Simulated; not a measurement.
# TaSe2 (R3m): notebook

The runs below take TaSe2 through single point, with PBE.

Everything below comes from runs of the program. Logs are shortened: lines on timing, memory, paths and dates and some standing lists are left out, and cuts for length are marked.

### Step 1. The crystal as given

Symmetry: R3m, No. 160, trigonal system. Conventional cell: a = 3.472 Å, b = 3.472 Å, c = 20.218 Å, α = 90.00°, β = 90.00°, γ = 120.00°. Ta (site symmetry 3m) is surrounded by 6 Se at 2.60 to 2.61 Å. Se (site symmetry 3m) is surrounded by 3 Ta at 2.61 Å. Se (site symmetry 3m) has 3 Ta at 2.60 Å as nearest neighbours.

Measurements of this composition are mostly on another form, of space group No. 194.

### Step 2. Single point, PBE, 22.04 Å³/atom (volume scaled by 0.94)

Contents of input.yaml:

```yaml
crystal:
  lattice:
    - [1.7004675056, 0.9817653721, 6.6016931884]
    - [-1.7004675056, 0.9817653721, 6.6016931884]
    - [0.0, -1.9635307442, 6.6016931884]
  atoms:
    - { symbol: Ta, position: [0.99993793, 0.99993793, 0.99993793] }
    - { symbol: Se, position: [0.58417106, 0.58417106, 0.58417106] }
    - { symbol: Se, position: [0.74889101, 0.74889101, 0.74889101] }
kpoints:
  mp_grid: { grid: [9, 9, 9] }
scf:
  occupations: { method: fermi_dirac, width: 0.05 }
hamiltonian:
  xc: pbe
  pseudopotentials: { kind: all_electron, lapw: { basis_error: 0.001 } }
output:
  forces: true
  stress: true
  eigenvalues: true
```

Potentials or basis: all-electron LAPW, scalar-relativistic.

On the command line:

```bash
> dft run input.yaml --threads 2 --pin off --max-ram 6144MiB --backend cpu --events-out ev --progress --plain --runs-dir out
```

Standard output:

```text
Warning: RAYON_NUM_THREADS=2 ignored (pool sized by the plan → 2); use --threads N
LAPW: plane waves up to 9.012 Å⁻¹, error target 1.0e-3 eV per atom; small_component_spin mean_spin; Se in spheres of 1.209 Å, 24 of its electrons in bands, Dirac shells []; Ta in spheres of 1.343 Å, 43 of its electrons in bands, Dirac shells [] (how accurate: hamiltonian.pseudopotentials.lapw.basis_error, Limitations)
Engine: dft, x86_64-unknown-linux-gnu
Pseudopotentials: kind: all_electron
Pseudopotential: Ta, LAPW, valence charge 43, lapw/all_electron/scalar/gaussian/Ta, Koelling and Harmon's equation, gaussian nucleus
Pseudopotential: Se, LAPW, valence charge 24, lapw/all_electron/scalar/gaussian/Se, Koelling and Harmon's equation, gaussian nucleus
Functional definition: PBE
  parameter kappa = 0.804
  parameter beta = 0.06672455060314922
  exchange = pbe_x(kappa = kappa, mu = beta*pi^2/3)
  correlation = pbe_c(beta = beta)
Crystal: 3 atoms, lattice volume = 66.128 Å³
Basis set: ecut = 309.43265287695795 eV, 811 PW (Γ), FFT grids on a1−a3, a2−a3, a3, exchange–correlation at level 2
Bands: 55, of which v1, the nominal top of the filled ones, is band 46 counted from 1 (45 counted from 0)
Symmetry: 6 space group operations
Space group: R3m (ITA 160), of the structure as read, at distance tolerance 4.0e-5 Å
k-points: 85 of 729 (time reversal used)
Non-local potential: Ta, projectors of the file, none
Non-local potential: Se, projectors of the file, none
Initial density: superposition of atomic densities (chi_scale 0.1, normalization cell, long waves kept (reshape's long-wave potential 0.43 eV rms))
Initial wavefunctions: plane waves of lowest kinetic energy (no species holds an atomic orbital)
Functional: x = pbe(κ = 0.804, μ = 0.2195149727645171), c = pbe(β = 0.06672455060314922)
iter 1 solved again at ethr=9.81e-4 eV; its pass at ethr=1.00e-1 eV (dr2=8.93e-1 eV) is discarded
SCF iter   1: F=—  HF=-556823.098780 eV  |F-HF|=—  |Δ(HF+E_count)|=         —  Δρ=3.06e-2  dr2=8.94e-1  ethr=9.81e-4  ⟨swp⟩=2.0  Hψ=28664  notcnv=0
preconditioner: auto → LDOS  [metal: Δε(μ)=0.011 eV  Ē_g=17.745 eV  σ=0.050 eV  W_gap=0.06  n_scr=30 (ndim 8)  ℏωp=25.4 eV  f_vac=0.187  D(μ)=2.41/eV (n_scr^D=22)  β→1.0]
SCF iter   2: F=—  HF=-556822.884768 eV  |F-HF|=—  |Δ(HF+E_count)|=   2.14e-1  Δρ=1.35e-2  dr2=2.88e-1  ethr=9.81e-4  ⟨swp⟩=3.0  Hψ=15350  notcnv=0
SCF iter   3: F=—  HF=-556822.832171 eV  |F-HF|=—  |Δ(HF+E_count)|=   5.26e-2  Δρ=5.43e-3  dr2=2.89e-2  ethr=3.16e-4  ⟨swp⟩=2.8  Hψ=14644  notcnv=0
SCF iter   4: F=—  HF=-556822.788691 eV  |F-HF|=—  |Δ(HF+E_count)|=   4.35e-2  Δρ=2.84e-3  dr2=6.53e-3  ethr=3.18e-5  ⟨swp⟩=2.0  Hψ=13759  notcnv=0
SCF iter   5: F=—  HF=-556822.784772 eV  |F-HF|=—  |Δ(HF+E_count)|=         —  Δρ=9.94e-4  dr2=7.94e-4  ethr=7.17e-6  ⟨swp⟩=2.0  Hψ=13757  notcnv=0
the basis was enlarged: its passes take 205.1 KiB over the memory plan, 2 of 2 planned eigensolver slots
SCF iter   6: F=—  HF=-556822.784764 eV  |F-HF|=—  |Δ(HF+E_count)|=   8.68e-6  Δρ=2.93e-4  dr2=7.99e-5  ethr=8.73e-7  ⟨swp⟩=2.0  Hψ=13757  notcnv=0
iter 7 solved again at ethr=5.31e-9 eV; its pass at ethr=8.78e-8 eV (dr2=4.83e-6 eV) is discarded
SCF iter   7: F=—  HF=-556822.784757 eV  |F-HF|=—  |Δ(HF+E_count)|=   6.17e-6  Δρ=8.47e-5  dr2=4.82e-6  ethr=5.31e-9  ⟨swp⟩=2.0  Hψ=23264  notcnv=0
SCF iter   8: F=—  HF=-556822.784758 eV  |F-HF|=—  |Δ(HF+E_count)|=   8.64e-7  Δρ=2.58e-5  dr2=4.17e-7  ethr=5.30e-9  ⟨swp⟩=2.2  Hψ=13776  notcnv=0
SCF iter   9: F=-556822.784758 eV  HF=-556822.784758 eV  |F-HF|=6.27e-8  |Δ(HF+E_count)|=   5.61e-7  Δρ=1.18e-5  dr2=4.80e-8  ethr=4.58e-10  ⟨swp⟩=2.0  Hψ=13759  notcnv=0
SCF 1 converged in 9 iterations: F = -556822.784758 eV  dr2 = 4.80e-8
SCF converged after 9 iterations
Free energy (F): -556822.784758 eV
Harris-Foulkes:  -556822.784758 eV  (|F-HF|=6.27e-8)
Internal energy: -556822.764451 eV  (E = F + TS)
E sigma→0 (E₀):  -556822.774605 eV
Entropy (-TS):   -0.020306 eV (-6.769 meV/atom)
Fermi energy:    13.133282 eV
--- Per-component energies (eV) ---
  E_band       = -7586.422043
  E_kinetic    = 609331.599548
  E_xc         = -13417.241441
  E_electrostatic = -1152737.122558  (all electrons and nuclei)
  E_smearing   = -0.020306  (= −TS)
  E_closure    = 0.000000  (closes the sum)
  E_atoms      = -556803.713571  (free atoms, spherical and without spin; not in F)
  Σ components = -556822.784758   (vs F -556822.784758, Δ=0.00e0)
  Basis errors (estimates in eV, not in F): energy 4.4e-4 per atom: plane waves 3.9e-4 (2.2e-4 summed), levels above the bands 2.4e-92, relativity 6.1e-8, radial functions 4.7e-5, core shells 9.7e-8; eigenvalues (radial functions only) 1.5e-6; not estimated: angular momenta, meshes, grids; target (lapw.basis_error) 1.0e-3; muffin-tin radii Se 1.209 Å, Ta 1.343 Å
--- Forces (eV/Å), atoms counted from 1 ---
  atom   1  Ta     0.00000000    -0.00000000    -0.00673629
  atom   2  Se    -0.00000000     0.00000000    -1.07424760
  atom   3  Se     0.00000000    -0.00000000     1.08098800
  max |Σ_I F_I| component: 4.11e-6 eV/Å
--- Stress (GPa, compression-positive) ---
        7.634371       0.000000       0.000000
        0.000000       7.634371      -0.000000
        0.000000      -0.000000       9.360446
  P = ⅓ Tr σ = 8.2097 GPa (82.097 kbar)
--- Band table (eV; the first three rows and the last of 85) ---
  k-point 0: bands = ["-382.1324", "-382.1324", "-382.1156", "-203.6902", "-203.6902", "-203.6798", "-203.6687", "-203.6687", "-194.3294", "-194.3255", "-133.8081", "-133.8081", "-133.8040", "-133.8040", "-133.7763", "-133.7730", "-54.7348", "-34.0356", "-34.0356", "-34.0313", "-34.0313", "-34.0133", "-34.0133", "-34.0095", "-34.0095", "-34.0033", "-33.9987", "-21.2976", "-21.1893", "-21.1893", "-6.5908", "-6.5653", "-6.5603", "-6.5572", "-6.5572", "-6.5490", "-6.5490", "-1.2787", "0.3126", "7.0374", "11.0667", "11.0667", "12.2036", "12.2036", "12.7250", "13.5291", "16.4898", "16.4898", "16.7975", "16.7975", "17.6195", "20.8904", "21.5413", "23.8021", "23.8021"]
  k-point 1: bands = ["-382.1324", "-382.1324", "-382.1156", "-203.6902", "-203.6902", "-203.6798", "-203.6687", "-203.6687", "-194.3294", "-194.3255", "-133.8081", "-133.8081", "-133.8040", "-133.8040", "-133.7763", "-133.7730", "-54.7336", "-34.0356", "-34.0353", "-34.0313", "-34.0309", "-34.0134", "-34.0134", "-34.0096", "-34.0095", "-34.0032", "-33.9985", "-21.2912", "-21.2193", "-21.1961", "-6.5889", "-6.5671", "-6.5602", "-6.5569", "-6.5564", "-6.5500", "-6.5492", "-1.1093", "0.3698", "7.2618", "10.5069", "11.2207", "11.5300", "11.9058", "12.8282", "13.5276", "16.1491", "16.4312", "16.6251", "16.8457", "18.5816", "21.7250", "21.8979", "23.2227", "24.3359"]
  k-point 2: bands = ["-382.1324", "-382.1324", "-382.1156", "-203.6902", "-203.6902", "-203.6798", "-203.6687", "-203.6687", "-194.3294", "-194.3255", "-133.8081", "-133.8081", "-133.8040", "-133.8040", "-133.7763", "-133.7730", "-54.7305", "-34.0355", "-34.0344", "-34.0312", "-34.0301", "-34.0137", "-34.0135", "-34.0099", "-34.0096", "-34.0027", "-33.9981", "-21.2943", "-21.2748", "-21.2132", "-6.5841", "-6.5716", "-6.5610", "-6.5551", "-6.5544", "-6.5525", "-6.5497", "-0.6473", "0.5253", "7.8354", "9.3915", "10.4519", "11.3076", "11.6114", "12.4838", "13.1705", "15.6975", "16.3608", "16.8429", "17.4955", "19.7996", "21.7573", "22.3115", "22.9185", "24.0794"]
  k-point 84: bands = ["-382.1324", "-382.1324", "-382.1156", "-203.6902", "-203.6902", "-203.6798", "-203.6687", "-203.6687", "-194.3294", "-194.3255", "-133.8081", "-133.8081", "-133.8040", "-133.8040", "-133.7763", "-133.7730", "-54.7336", "-34.0356", "-34.0353", "-34.0313", "-34.0309", "-34.0135", "-34.0134", "-34.0096", "-34.0095", "-34.0031", "-33.9986", "-21.2912", "-21.2193", "-21.1961", "-6.5889", "-6.5671", "-6.5602", "-6.5569", "-6.5564", "-6.5500", "-6.5492", "-0.9537", "0.1062", "8.1143", "10.4452", "10.4836", "11.1969", "11.9451", "12.1095", "14.0880", "16.3204", "16.5017", "16.6138", "16.9374", "18.9945", "22.0071", "22.6045", "23.0943", "24.1424"]
```

It took 39 s on 2 threads of Intel Xeon 6975P-C (Granite Rapids), shared host; peak memory 0.74 GiB.

Results:

```
Free energy            : -556822.7848 eV
Pressure               : 8.2 GPa
Largest force          : 1.081 eV/Å
Band gap on the k mesh : none (metal or under the smearing width)
```

Caveat: forces of over 1 eV/Å show positions far from the minimum, so gaps and moduli don't describe the material at rest.

### Step 3. Single point, PBE, 22.51 Å³/atom (volume scaled by 0.96)

input.yaml, as its differences from that of step 2:

```diff
@@ -2,5 +2,5 @@
   lattice:
-    - [1.7004675056, 0.9817653721, 6.6016931884]
-    - [-1.7004675056, 0.9817653721, 6.6016931884]
-    - [0.0, -1.9635307442, 6.6016931884]
+    - [1.7124430234, 0.9886794405, 6.6481855173]
+    - [-1.7124430234, 0.9886794405, 6.6481855173]
+    - [0.0, -1.9773588811, 6.6481855173]
   atoms:
```

Potentials or basis: all-electron LAPW, scalar-relativistic.

On the command line:

```bash
> dft run input.yaml --threads 2 --pin off --max-ram 6144MiB --backend cpu --events-out ev --progress --plain --runs-dir out
```

Wall time 39 s (2 threads of Intel Xeon 6975P-C (Granite Rapids), shared host); peak memory 0.76 GiB.

The run converged. Its results:

```
Free energy            : -556822.8447 eV
Pressure               : 5.5 GPa
Largest force          : 0.741 eV/Å
Band gap on the k mesh : none (metal or under the smearing width)
```

### Step 4. Single point, PBE, 22.98 Å³/atom (volume scaled by 0.98)

input.yaml, as its differences from that of step 3:

```diff
@@ -2,5 +2,5 @@
   lattice:
-    - [1.7124430234, 0.9886794405, 6.6481855173]
-    - [-1.7124430234, 0.9886794405, 6.6481855173]
-    - [0.0, -1.9773588811, 6.6481855173]
+    - [1.7242533485, 0.9954981349, 6.6940365214]
+    - [-1.7242533485, 0.9954981349, 6.6940365214]
+    - [0.0, -1.9909962698, 6.6940365214]
   atoms:
```

On the command line:

```bash
> dft run input.yaml --threads 2 --pin off --max-ram 6144MiB --backend cpu --events-out ev --progress --plain --runs-dir out
```

Wall time 40 s (2 threads of Intel Xeon 6975P-C (Granite Rapids), shared host); peak memory 0.74 GiB.

The run converged. Its results:

```
Free energy            : -556822.8820 eV
Pressure               : 3.1 GPa
Largest force          : 0.426 eV/Å
Band gap on the k mesh : none (metal or under the smearing width)
```

### Step 5. Single point, PBE, 23.45 Å³/atom

input.yaml, as its differences from that of step 4:

```diff
@@ -2,5 +2,5 @@
   lattice:
-    - [1.7242533485, 0.9954981349, 6.6940365214]
-    - [-1.7242533485, 0.9954981349, 6.6940365214]
-    - [0.0, -1.9909962698, 6.6940365214]
+    - [1.7359040624, 1.0022246777, 6.73926787]
+    - [-1.7359040624, 1.0022246777, 6.73926787]
+    - [0.0, -2.0044493554, 6.73926787]
   atoms:
```

On the command line:

```bash
> dft run input.yaml --threads 2 --pin off --max-ram 6144MiB --backend cpu --events-out ev --progress --plain --runs-dir out
```

Run time: 41 s. Hardware: 2 threads of Intel Xeon 6975P-C (Granite Rapids), shared host; peak memory 0.73 GiB.

Results (log left out):

- Free energy: -556822.8989 eV
- Pressure: 0.8 GPa
- Largest force: 0.134 eV/Å
- Band gap on the k mesh: none (metal or under the smearing width)

### Step 6. Single point, PBE, 23.92 Å³/atom (volume scaled by 1.02)

input.yaml, as its differences from that of step 5:

```diff
@@ -2,5 +2,5 @@
   lattice:
-    - [1.7359040624, 1.0022246777, 6.73926787]
-    - [-1.7359040624, 1.0022246777, 6.73926787]
-    - [0.0, -2.0044493554, 6.73926787]
+    - [1.7474004508, 1.0088621207, 6.7839000838]
+    - [-1.7474004508, 1.0088621207, 6.7839000838]
+    - [0.0, -2.0177242413, 6.7839000838]
   atoms:
```

Potentials or basis: all-electron LAPW, scalar-relativistic.

On the command line:

```bash
> dft run input.yaml --threads 2 --pin off --max-ram 6144MiB --backend cpu --events-out ev --progress --plain --runs-dir out
```

Run time: 39 s. Hardware: 2 threads of Intel Xeon 6975P-C (Granite Rapids), shared host; peak memory 0.75 GiB.

It converged, with:

| Property | Result |
| --- | --- |
| Free energy | -556822.8974 eV |
| Pressure | -1.1 GPa |
| Largest force | 0.147 eV/Å |
| Band gap on the k mesh | none (metal or under the smearing width) |

### Step 7. Single point, PBE, 24.39 Å³/atom (volume scaled by 1.04)

input.yaml, as its differences from that of step 6:

```diff
@@ -2,5 +2,5 @@
   lattice:
-    - [1.7474004508, 1.0088621207, 6.7839000838]
-    - [-1.7474004508, 1.0088621207, 6.7839000838]
-    - [0.0, -2.0177242413, 6.7839000838]
+    - [1.758747525, 1.015413357, 6.8279526174]
+    - [-1.758747525, 1.015413357, 6.8279526174]
+    - [0.0, -2.0308267139, 6.8279526174]
   atoms:
```

On the command line:

```bash
> dft run input.yaml --threads 2 --pin off --max-ram 6144MiB --backend cpu --events-out ev --progress --plain --runs-dir out
```

Run time: 40 s. Hardware: 2 threads of Intel Xeon 6975P-C (Granite Rapids), shared host; peak memory 0.75 GiB.

It converged, with:

* Free energy: -556822.8794 eV
* Pressure: -2.9 GPa
* Largest force: 0.399 eV/Å
* Band gap on the k mesh: none (metal or under the smearing width)

### Step 8. Single point, PBE, 24.86 Å³/atom (volume scaled by 1.06)

input.yaml, as its differences from that of step 7:

```diff
@@ -2,5 +2,5 @@
   lattice:
-    - [1.758747525, 1.015413357, 6.8279526174]
-    - [-1.758747525, 1.015413357, 6.8279526174]
-    - [0.0, -2.0308267139, 6.8279526174]
+    - [1.7699500405, 1.0218811323, 6.871443934]
+    - [-1.7699500405, 1.0218811323, 6.871443934]
+    - [0.0, -2.0437622647, 6.871443934]
   atoms:
```

On the command line:

```bash
> dft run input.yaml --threads 2 --pin off --max-ram 6144MiB --backend cpu --events-out ev --progress --plain --runs-dir out
```

It took 42 s on 2 threads of Intel Xeon 6975P-C (Granite Rapids), shared host; peak memory 0.75 GiB.

Results (log left out):

```
Free energy            : -556822.8465 eV
Pressure               : -4.5 GPa
Largest force          : 0.632 eV/Å
Band gap on the k mesh : none (metal or under the smearing width)
```
